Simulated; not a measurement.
**Rb2CoF6 (database structure): how the settings move a single-point run**

Question: which choices in the input matter for Rb2CoF6 (database structure)?

Computed with an electronic-structure code (reference: DFT PBE, plane waves, PAW, scalar-relativistic, no spin polarisation, unless a step's input says otherwise).

## 1. The system as given

The structure is cubic, space group Fm-3m (No. 225). The conventional cell has a = 8.428 Å, b = 8.428 Å, c = 8.428 Å, α = 90.00°, β = 90.00°, γ = 90.00°. F (site symmetry 4mm) is surrounded by 1 Co at 1.64 Å. Rb (site symmetry -43m) is surrounded by 12 F at 3.02 Å. Co (site symmetry m-3m) is surrounded by 6 F at 1.64 Å.

As a file:

```
CELL_PARAMETERS angstrom
0.00000 4.21386 4.21386
4.21386 0.00000 4.21386
4.21386 4.21386 0.00000
ATOMIC_POSITIONS crystal
F 0.80500 0.19500 0.19500
F 0.19500 0.80500 0.19500
F 0.19500 0.80500 0.80500
F 0.80500 0.19500 0.80500
F 0.19500 0.19500 0.80500
F 0.80500 0.80500 0.19500
Rb 0.25000 0.25000 0.25000
Rb 0.75000 0.75000 0.75000
Co 0.00000 0.00000 0.00000
```

## 2. Baseline

input.yaml

```yaml
crystal:
  lattice:
    - [0.0, 4.213862, 4.213862]
    - [4.213862, 0.0, 4.213862]
    - [4.213862, 4.213862, 0.0]
  atoms:
    - { symbol: F, position: [0.805, 0.195, 0.195] }
    - { symbol: F, position: [0.195, 0.805, 0.195] }
    - { symbol: F, position: [0.195, 0.805, 0.805] }
    - { symbol: F, position: [0.805, 0.195, 0.805] }
    - { symbol: F, position: [0.195, 0.195, 0.805] }
    - { symbol: F, position: [0.805, 0.805, 0.195] }
    - { symbol: Rb, position: [0.25, 0.25, 0.25] }
    - { symbol: Rb, position: [0.75, 0.75, 0.75] }
    - { symbol: Co, position: [0.0, 0.0, 0.0] }
  symmetry: { tolerance: 0.0003 }
kpoints:
  mp_grid: { grid: [4, 4, 4], shift: [0, 0, 0] }
magnetization:
  spin_polarized: false
scf:
  occupations: { method: fermi_dirac }
hamiltonian:
  pseudopotentials: { kind: paw }
  xc: pbe
basis:
  ecutwfc: 420
output:
  forces: true
  stress: true
  eigenvalues: true
```

On the command line:

```bash
$ dft run input.yaml --threads 1 --pin off --max-ram 2560MiB --backend cpu --events-out ev --progress --plain --runs-dir out
```

What it wrote (excerpt; [...] marks lines left out):

```text
Warning: RAYON_NUM_THREADS=1 ignored (pool sized by the plan → 1); use --threads N
[...]
Pseudopotentials: kind: paw
Pseudopotential: F, paw, valence charge 7, recommended cutoff 420 eV (normal), F.paw
Pseudopotential: Rb, paw, valence charge 9, recommended cutoff 420 eV (normal), Rb.paw
Pseudopotential: Co, paw, valence charge 17, recommended cutoff 420 eV (normal), Co.paw
Functional definition: PBE
[...]
Crystal: 9 atoms, lattice volume = 149.648 Å³
Basis set: ecut = 420 eV, 2891 PW (Γ), exchange–correlation on 80×80×80 points (8 copies of the dense FFT grid, shifted against one another)
Bands: 48, of which v1, the nominal top of the filled ones, is band 39 counted from 1 (38 counted from 0)
Symmetry: 48 space group operations
Space group: Fm-3m (ITA 225), of the structure as read, at distance tolerance 1.6e-3 Å
k-points: 8 of 64
[...]
SCF iter   1: F=—  HF=-16512.723349 eV  |F-HF|=—  |Δ(HF+E_count)|=         —  Δρ=1.65e-3  dr2=1.83e-3  ethr=1.77e-3  ⟨swp⟩=7.1  Hψ=1658  notcnv=0  defer=6
[...]
SCF iter   7: F=-16512.723771 eV  HF=-16512.723771 eV  |F-HF|=1.87e-8  |Δ(HF+E_count)|=   2.89e-7  Δρ=9.04e-6  dr2=5.50e-8  ethr=1.30e-10  ⟨swp⟩=6.5  Hψ=1848  notcnv=0
[...]
SCF converged after 7 iterations
Free energy (F): -16512.723771 eV
[...]
E sigma→0 (E₀):  -16512.591277 eV
Entropy (-TS):   -0.264988 eV (-29.443 meV/atom)
Fermi energy:    3.557558 eV
[...]
--- Forces (eV/Å), atoms counted from 1 ---
  atom   1  F      5.75434286     0.00000000    -0.00000000
  atom   2  F      0.00000000     5.75434286    -0.00000000
  atom   3  F     -5.75434286    -0.00000000     0.00000000
  atom   4  F      0.00000000    -5.75434286    -0.00000000
  atom   5  F      0.00000000    -0.00000000     5.75434286
  atom   6  F      0.00000000     0.00000000    -5.75434286
  atom   7  Rb    -0.00000000    -0.00000000    -0.00000000
  atom   8  Rb     0.00000000     0.00000000    -0.00000000
[...]
--- Stress (GPa, compression-positive) ---
       21.011976      -0.000000      -0.000000
       -0.000000      21.011976       0.000000
       -0.000000       0.000000      21.011976
  P = ⅓ Tr σ = 21.0120 GPa (210.120 kbar)
--- Band table (eV; the first three rows and the last of 8) ---
[...]
```

It took 2.4 s on 1 thread of an x86-64 CPU, shared host; peak memory 0.51 GiB.

## 3. Variant: chi_scale 0.1, preconditioner resta, xc_grid 4

input.yaml: that of step 2 with these lines changed.

```diff
@@ -22,2 +22,4 @@
   occupations: { method: fermi_dirac }
+  initial_density: { chi_scale: 0.1 }
+  mixing: { preconditioner: resta }
 hamiltonian:
@@ -27,2 +29,3 @@
   ecutwfc: 420
+  xc_grid: 4
 output:
```

On the command line:

```bash
$ dft run input.yaml --threads 1 --pin off --max-ram 2560MiB --backend cpu --events-out ev --progress --plain --runs-dir out
```

What it wrote (excerpt; [...] marks lines left out):

```text
Warning: RAYON_NUM_THREADS=1 ignored (pool sized by the plan → 1); use --threads N
[...]
[... 5 set-up lines as earlier in the session ...]
[...]
Crystal: 9 atoms, lattice volume = 149.648 Å³
Basis set: ecut = 420 eV, 2891 PW (Γ), exchange–correlation on 160×160×160 points (64 copies of the dense FFT grid, shifted against one another)
Bands: 48, of which v1, the nominal top of the filled ones, is band 39 counted from 1 (38 counted from 0)
[... 2 set-up lines as earlier in the session ...]
k-points: 8 of 64
[...]
SCF converged after 12 iterations
Free energy (F): -16512.723857 eV
[...]
E sigma→0 (E₀):  -16512.591363 eV
Entropy (-TS):   -0.264988 eV (-29.443 meV/atom)
Fermi energy:    3.557709 eV
[...]
--- Forces (eV/Å), atoms counted from 1 ---
  atom   1  F      5.75439818     0.00000000     0.00000000
  atom   2  F     -0.00000000     5.75439818    -0.00000000
  atom   3  F     -5.75439818    -0.00000000    -0.00000000
  atom   4  F      0.00000000    -5.75439818    -0.00000000
  atom   5  F      0.00000000     0.00000000     5.75439818
  atom   6  F      0.00000000    -0.00000000    -5.75439818
  atom   7  Rb     0.00000000     0.00000000     0.00000000
  atom   8  Rb     0.00000000     0.00000000    -0.00000000
[...]
--- Stress (GPa, compression-positive) ---
       21.012105       0.000000       0.000000
        0.000000      21.012105      -0.000000
        0.000000      -0.000000      21.012105
  P = ⅓ Tr σ = 21.0121 GPa (210.121 kbar)
--- Band table (eV; the first three rows and the last of 8) ---
[...]
```

Run time: 3.9 s. Hardware: 1 thread of an x86-64 CPU, shared host; peak memory 0.67 GiB.

Changing the start, mixing and numerical grids leaves the energy as it was (0.0 meV/atom). Cost: 12 SCF cycles against 7, 3.9 s against 2.4 s.

## 4. Changing settings: occupations.method tetrahedron_uncorrected, ecutrho_ratio 4

input.yaml: that of step 2 with these lines changed.

```diff
@@ -21,3 +21,3 @@
 scf:
-  occupations: { method: fermi_dirac }
+  occupations: { method: tetrahedron_uncorrected }
 hamiltonian:
@@ -27,2 +27,3 @@
   ecutwfc: 420
+  ecutrho_ratio: 4
 output:
```

On the command line:

```bash
$ dft run input.yaml --threads 1 --pin off --max-ram 2560MiB --backend cpu --events-out ev --progress --plain --runs-dir out
```

What it wrote:

```text
Warning: RAYON_NUM_THREADS=1 ignored (pool sized by the plan → 1); use --threads N
band count auto-derived: 49 (N_el = 77.0; filled up to band 39; 48 by the electrons, moments and atoms)
Engine: dft, x86_64-unknown-linux-gnu
[... 5 set-up lines as earlier in the session ...]
  parameter kappa = 0.804
  parameter beta = 0.06672455060314922
  exchange = pbe_x(kappa = kappa, mu = beta*pi^2/3)
  correlation = pbe_c(beta = beta)
Crystal: 9 atoms, lattice volume = 149.648 Å³
Basis set: ecut = 420 eV, 2891 PW (Γ), exchange–correlation on 80×80×80 points (8 copies of the dense FFT grid, shifted against one another)
Bands: 49, of which v1, the nominal top of the filled ones, is band 39 counted from 1 (38 counted from 0)
[... 2 set-up lines as earlier in the session ...]
k-points: 8 of 64
Non-local potential: F, projectors of the file, l = 0: 2, l = 1: 2, l = 2: 1
Non-local potential: Rb, projectors of the file, l = 0: 3, l = 1: 2, l = 2: 2
Non-local potential: Co, projectors of the file, l = 0: 3, l = 1: 2, l = 2: 3, l = 3: 1
PAW form: soft (Blöchl's): semilocal exchange-correlation on the pseudo side does not see the compensation charge
PAW one-centre angular grid: F, 110 points (default); XC on 64 Gauss nodes
PAW one-centre angular grid: Rb, 110 points (default); XC on 64 Gauss nodes
PAW one-centre angular grid: Co, 590 points (default); XC on 64 Gauss nodes
Initial density: superposition of atomic densities (neutral atoms: chi_scale 0, normalization atom), corrected by the library's trained network
Initial wavefunctions: pseudopotential atomic-orbital guess
Functional: x = pbe(κ = 0.804, μ = 0.2195149727645171), c = pbe(β = 0.06672455060314922)
SCF iter   1: F=—  HF=-16512.486557 eV  |F-HF|=—  |Δ(HF+E_count)|=         —  Δρ=1.60e-3  dr2=1.51e-3  ethr=1.77e-3  ⟨swp⟩=7.4  Hψ=1721  notcnv=0  defer=1
preconditioner: auto → none  [metal: no gap  n_scr=26 (ndim 8)  ℏωp=25.2 eV  f_vac=0.224  sad-step TF]
SCF iter   2: F=—  HF=-16512.487107 eV  |F-HF|=—  |Δ(HF+E_count)|=   5.51e-4  Δρ=1.15e-3  dr2=8.77e-4  ethr=1.96e-6  ⟨swp⟩=3.4  Hψ=886  notcnv=0  defer=27
SCF iter   3: F=—  HF=-16512.486921 eV  |F-HF|=—  |Δ(HF+E_count)|=   1.87e-4  Δρ=6.58e-4  dr2=3.04e-4  ethr=1.14e-6  ⟨swp⟩=3.0  Hψ=761  notcnv=0  defer=27
SCF iter   4: F=—  HF=-16512.486838 eV  |F-HF|=—  |Δ(HF+E_count)|=   8.23e-5  Δρ=3.00e-4  dr2=6.42e-5  ethr=3.95e-7  ⟨swp⟩=3.6  Hψ=665  notcnv=0  defer=27
SCF iter   5: F=—  HF=-16512.487047 eV  |F-HF|=—  |Δ(HF+E_count)|=   2.08e-4  Δρ=1.04e-4  dr2=1.02e-5  ethr=8.33e-8  ⟨swp⟩=2.9  Hψ=653  notcnv=0  defer=27
SCF iter   6: F=—  HF=-16512.487048 eV  |F-HF|=—  |Δ(HF+E_count)|=   1.05e-6  Δρ=8.48e-5  dr2=8.08e-6  ethr=1.33e-8  ⟨swp⟩=3.0  Hψ=718  notcnv=0  defer=27
SCF iter   7: F=—  HF=-16512.487047 eV  |F-HF|=—  |Δ(HF+E_count)|=   5.32e-7  Δρ=5.10e-5  dr2=2.48e-6  ethr=1.05e-8  ⟨swp⟩=2.0  Hψ=417  notcnv=0  defer=27
SCF iter   8: F=—  HF=-16512.487047 eV  |F-HF|=—  |Δ(HF+E_count)|=   2.40e-7  Δρ=1.31e-5  dr2=1.70e-7  ethr=3.23e-9  ⟨swp⟩=2.0  Hψ=434  notcnv=0  defer=27
SCF iter   9: F=-16512.487047 eV  HF=-16512.487047 eV  |F-HF|=5.54e-9  |Δ(HF+E_count)|=   1.59e-8  Δρ=2.29e-6  dr2=5.60e-9  ethr=1.30e-10  ⟨swp⟩=6.6  Hψ=1441  notcnv=0
SCF 1 converged in 9 iterations: F = -16512.487047 eV  dr2 = 5.60e-9
SCF converged after 9 iterations
Free energy (F): -16512.487047 eV
Harris-Foulkes:  -16512.487047 eV  (|F-HF|=5.54e-9)
Internal energy: -16512.486389 eV  (E = F + TS)
E sigma→0 (E₀):  -16512.487047 eV
Entropy (-TS):   -0.000658 eV (-0.073 meV/atom)
Fermi energy:    3.421287 eV
--- Per-component energies (eV) ---
  E_band       = -906.744796
  E_kinetic    = 2093.272006
  E_local      = -12244.253998  (includes V_loc(G=0)·N_el)
  E_nonlocal   = 1238.019186
  E_hartree    = 5025.157098
  E_xc         = -903.988615
  E_vxc        = -1099.551319  (∫ρ·V_xc dr)
  E_paw        = -7947.582656  (= ΣΔE_a)
  E_vpaw       = -944.553860  (= ΣTr[D̂ρ^β])
  E_aug_tail   = 0.012282  (compensation charges beyond the density's cutoff)
  E_ewald      = -3773.121692
  E_smearing   = -0.000658  (= −TS)
  E_closure    = 0.000000  (closes the sum)
  Σ components = -16512.487047   (vs F -16512.487047, Δ=0.00e0)
--- Forces (eV/Å), atoms counted from 1 ---
  atom   1  F      5.75252586    -0.00000000    -0.00000000
  atom   2  F     -0.00000000     5.75252586     0.00000000
  atom   3  F     -5.75252586    -0.00000000     0.00000000
  atom   4  F      0.00000000    -5.75252586    -0.00000000
  atom   5  F      0.00000000     0.00000000     5.75252586
  atom   6  F      0.00000000     0.00000000    -5.75252586
  atom   7  Rb    -0.00000000    -0.00000000     0.00000000
  atom   8  Rb     0.00000000    -0.00000000     0.00000000
  atom   9  Co     0.00000000    -0.00000000     0.00000000
  max |Σ_I F_I| component: 2.67e-15 eV/Å
--- Stress (GPa, compression-positive) ---
       20.956517       0.000000       0.000000
        0.000000      20.956517      -0.000000
        0.000000       0.000000      20.956517
  P = ⅓ Tr σ = 20.9565 GPa (209.565 kbar)
--- Band table (eV; the first three rows and the last of 8) ---
  k-point 0: bands = ["-92.7270", "-56.0467", "-56.0467", "-56.0467", "-21.1347", "-20.9864", "-19.9674", "-18.9245", "-18.9245", "-18.8683", "-18.8683", "-18.8683", "-5.4861", "-5.4861", "-5.4861", "-5.1351", "-5.1351", "-5.1351", "-2.9578", "-2.9578", "-2.6409", "-2.2717", "-2.2717", "-2.2717", "-1.2854", "-1.2854", "-1.2854", "0.4196", "0.4196", "0.4196", "0.6670", "0.6670", "0.6670", "1.3560", "1.3560", "1.3560", "3.4097", "3.4097", "3.4097", "6.7922", "6.7922", "8.8943", "11.1841", "11.1841", "12.0733", "12.0733", "12.0733", "14.1586", "14.1586"]
  k-point 1: bands = ["-92.7271", "-56.0467", "-56.0467", "-56.0467", "-21.0978", "-20.9947", "-20.0059", "-18.9276", "-18.9276", "-18.8694", "-18.8661", "-18.8661", "-5.4112", "-5.4112", "-5.3266", "-5.1542", "-5.1542", "-5.1030", "-2.9726", "-2.9726", "-2.5642", "-2.4280", "-2.3282", "-2.3282", "-1.3898", "-1.2631", "-1.2631", "0.3802", "0.3802", "0.4393", "0.4975", "0.6573", "0.6573", "1.3211", "1.3211", "1.3317", "3.3733", "3.4110", "3.4110", "6.7460", "6.7460", "9.5124", "11.5707", "11.5707", "11.7851", "12.4545", "12.4545", "13.7694", "13.8672"]
  k-point 2: bands = ["-92.7271", "-56.0467", "-56.0467", "-56.0467", "-21.0384", "-21.0234", "-20.0463", "-18.9305", "-18.9305", "-18.8706", "-18.8641", "-18.8641", "-5.3012", "-5.3012", "-5.2062", "-5.2062", "-5.1197", "-5.0940", "-2.9895", "-2.9895", "-2.6583", "-2.4318", "-2.3849", "-2.3849", "-1.4970", "-1.2417", "-1.2417", "0.3344", "0.3435", "0.3435", "0.4608", "0.6518", "0.6518", "1.2829", "1.2829", "1.3065", "3.3362", "3.4119", "3.4119", "6.7023", "6.7023", "10.4923", "11.2828", "12.2953", "12.2953", "12.7007", "12.7007", "13.3318", "13.5820"]
  k-point 7: bands = ["-92.7271", "-56.0467", "-56.0467", "-56.0467", "-21.0190", "-21.0190", "-20.0766", "-18.9409", "-18.9272", "-18.8719", "-18.8609", "-18.8609", "-5.2945", "-5.2445", "-5.1918", "-5.1918", "-5.0686", "-5.0006", "-3.0302", "-2.9748", "-2.5830", "-2.5830", "-2.4656", "-2.4024", "-1.3544", "-1.3268", "-1.3268", "0.3515", "0.3515", "0.4048", "0.4587", "0.4587", "0.6136", "1.2330", "1.2910", "1.2910", "3.3519", "3.3519", "3.4359", "6.5298", "6.7403", "11.1747", "11.4790", "11.4790", "12.4647", "12.4647", "12.8117", "13.5980", "13.7994"]
```

It took 2.6 s on 1 thread of an x86-64 CPU, shared host; peak memory 0.53 GiB.

Changing the smearing moves the energy by +11.6 meV/atom (σ→0 values). Cost: 9 SCF cycles against 7.

## 5. Changed: preconditioner local_kerker, pseudopotentials.kind nc, hubbard.sites [{species: Co, l: d, u_eff: 8.0}], hubbard.double_counting amf

input.yaml: that of step 2 with these lines changed.

```diff
@@ -22,5 +22,7 @@
   occupations: { method: fermi_dirac }
+  mixing: { preconditioner: local_kerker }
 hamiltonian:
-  pseudopotentials: { kind: paw }
+  pseudopotentials: { kind: nc }
   xc: pbe
+  hubbard: { sites: [{ species: Co, l: d, u_eff: 8.0 }], double_counting: amf }
 basis:
```

On the command line:

```bash
$ dft run input.yaml --threads 1 --pin off --max-ram 2560MiB --backend cpu --events-out ev --progress --plain --runs-dir out
```

What it wrote (excerpt; [...] marks lines left out):

```text
Warning: basis.ecutwfc = 420 eV is below the records' recommended 1320 eV, and the density's cutoff is lower with it unless basis.ecutrho_ratio is high enough to keep the records' density cutoff: compare with a run at a higher cutoff
Warning: RAYON_NUM_THREADS=1 ignored (pool sized by the plan → 1); use --threads N
[...]
Pseudopotentials: kind: nc
Pseudopotential: F, nc, valence charge 7, recommended cutoff 1320 eV (normal), F.nc.paw
Pseudopotential: Rb, nc, valence charge 9, recommended cutoff 630 eV (normal), Rb.nc.paw
Pseudopotential: Co, nc, valence charge 17, recommended cutoff 1306.14654 eV (normal), Co.nc.paw (PseudoDojo's, or run here from an input of PseudoDojo's: the run reads no file of this project's for it)
[... 1 set-up line as earlier in the session ...]
[...]
Crystal: 9 atoms, lattice volume = 149.648 Å³
Basis set: ecut = 420 eV, 2891 PW (Γ), exchange–correlation on 80×80×80 points (8 copies of the dense FFT grid, shifted against one another)
[...]
SCF converged after 10 iterations
Free energy (F): -9444.404777 eV
[...]
E sigma→0 (E₀):  -9444.295450 eV
Entropy (-TS):   -0.218654 eV (-24.295 meV/atom)
Fermi energy:    3.905877 eV
[...]
DFT+U double counting: amf (around mean field; hamiltonian.hubbard.double_counting)
--- Forces (eV/Å), atoms counted from 1 ---
  atom   1  F      4.37725963    -0.00000000    -0.00000000
  atom   2  F      0.00000000     4.37725963    -0.00000000
  atom   3  F     -4.37725963     0.00000000     0.00000000
  atom   4  F     -0.00000000    -4.37725963    -0.00000000
  atom   5  F      0.00000000     0.00000000     4.37725963
  atom   6  F      0.00000000     0.00000000    -4.37725963
  atom   7  Rb     0.00000000     0.00000000     0.00000000
  atom   8  Rb     0.00000000    -0.00000000    -0.00000000
[...]
--- Stress (GPa, compression-positive) ---
       16.970983      -0.000000       0.000000
       -0.000000      16.970983       0.000000
       -0.000000      -0.000000      16.970983
  P = ⅓ Tr σ = 16.9710 GPa (169.710 kbar)
--- Band table (eV; the first three rows and the last of 8) ---
[...]
Occupation matrices written to <dir>
```

It took 2.9 s on 1 thread of an x86-64 CPU, shared host; peak memory 0.51 GiB.

A change of potentials puts the total energy on another scale; the pressure goes from 21.0 to 17.0 GPa and the largest force goes from 5.75 to 4.38 eV/Å. The Hubbard U changed too. The cutoff is far under what these potentials recommend, so these values carry a basis error that can be large.

## 6. The same system, input altered

input.yaml: that of step 2 with these lines changed.

```diff
@@ -6,3 +6,3 @@
   atoms:
-    - { symbol: F, position: [0.805, 0.195, 0.195] }
+    - { symbol: Fx, position: [0.805, 0.195, 0.195] }
     - { symbol: F, position: [0.195, 0.805, 0.195] }
@@ -22,2 +22,3 @@
   occupations: { method: fermi_dirac }
+  max_iter: 100
 hamiltonian:
```

On the command line:

```bash
$ dft run input.yaml --threads 1 --pin off --max-ram 2560MiB --backend cpu --events-out ev --progress --plain --runs-dir out
```

What it wrote:

```text
Error: YAML parse error: error: line 7 column 17: `Fx` is not an element symbol (H … Og, case-exact)
 --> <input>:7:17
  |
5 |     - [4.213862, 4.213862, 0.0]
6 |   atoms:
7 |     - { symbol: Fx, position: [0.805, 0.195, 0.195] }
  |                 ^ `Fx` is not an element symbol (H … Og, case-exact)
8 |     - { symbol: F, position: [0.195, 0.805, 0.195] }
9 |     - { symbol: F, position: [0.195, 0.805, 0.805] }
  |
```

Run time: 0.02 s. Hardware: 1 thread, shared host; peak memory 0.08 GiB.

## 7. Why it ended so

The program refused the input before any cycle. Its message: «line 7 column 17: `Fx` is not an element symbol (H … Og, case-exact)»

One of the atoms is labelled with something that isn't a chemical symbol in the accepted spelling.

Fix: write the element's symbol correctly.

## 8. Comparison

```tsv
run	ending	energy change	pressure (GPa)	gap (eV)	force (eV/Å)	cycles	time
reference	converged	0	21.0	0.00	5.75	7	2.4 s
1: chi_scale 0.1, preconditioner resta, xc_grid 4	converged	0.0 meV/atom	21.0	0.00	5.75	12	3.9 s
2: occupations.method tetrahedron_uncorrected, ecutrho_ratio 4	converged	+11.6 meV/atom (σ→0)	21.0	0.00	5.75	9	2.6 s
3: preconditioner local_kerker, pseudopotentials.kind nc, hubbard.sites [{species: Co, l: d, u_eff: 8.0}], hubbard.double_counting amf	converged	not comparable	17.0	0.00	4.38	10	2.9 s
4: structure	refused	-	-	-	-	-	0.02 s
```

Residual by cycle in the longest SCF loop of each run; runs are numbered as in the table. The quantity is the density residual dr2, in eV.

```tsv
cycle	reference	run 1	run 2	run 3
1	0.00183	98.1	0.00151	187
2	4.5e-4	383	8.8e-4	10
3	4.4e-4	13.7	3.0e-4	1.73
4	3.6e-4	0.666	6.4e-5	0.246
5	1.8e-5	0.661	1.0e-5	0.0594
6	1.4e-6	0.211	8.1e-6	0.0106
7	5.5e-8	0.0231	2.5e-6	0.00123
8	-	0.00222	1.7e-7	2.9e-5
9	-	4.0e-5	5.6e-9	1.5e-6
10	-	3.7e-6	-	4.1e-8
11	-	1.4e-7	-	-
12	-	1.3e-9	-	-
```

What this shows: Run 3 ran under the cutoff that the potentials recommend, as the log warns, so basis error is mixed into its values, and swamps them where the cutoff is far short. A changed U is a change of model: its shifts are not errors of convergence. The structure is not at rest: the sound run finds 21 GPa, so these are no properties of the relaxed crystal. The reference leaves spin out although Co can carry a moment, so its state need not be the lowest. 1 of the 4 altered inputs did not end normally.

Caveats on the reference run: its mesh is coarse for a cell with so small a gap or none.
